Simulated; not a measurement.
YbSi2: single point with PBEsol

YbSi2:

```
Yb Si
1.0
     3.77100    0.00000    0.00000
    -1.88550    3.26578    0.00000
     0.00000    0.00000    4.09800
Yb Si
1 2
Direct
  0.00000 0.00000 0.00000
  0.66667 0.33333 0.50000
  0.33333 0.66667 0.50000
```

```
Program             : unnamed code
Task                : single point
Functional          : PBEsol
Potentials or basis : built-in PAW
Cutoff              : 420 eV (not typed: the program's choice for these potentials)
k mesh              : 7 × 7 × 6
Occupations         : fermi-dirac, width 0.05 eV
Spin                : collinear spin, ferromagnetic start
Starting moments    : [0.5, 0.0, 0.0] μB
Fixed moment        : 0.5 μB
```

- Pressure: 12.1 GPa
- Net moment: 0.50 μB per cell
- Absolute moment: 0.50 μB per cell
- Site moments: Yb +0.22; Si +0.04 μB

Stress tensor (GPa, compression positive):
```
19.45  0.00  0.00
 0.00 19.45  0.00
 0.00  0.00 -2.60
```

It took 10 s on 2 threads of Intel(R) Xeon(R) Processor @ 2.50GHz (Skylake/Cascade Lake), with other jobs on the host, peak memory 0.39 GiB.

Caveat: the total moment is fixed, so each spin has its own Fermi level; the PAW data sets come from PBE, with cores solved anew for the run's functional, which leaves a small shift of forces and pressure; the thresholds are loose for stress. The state reached can hang on the start; a lower one may exist.
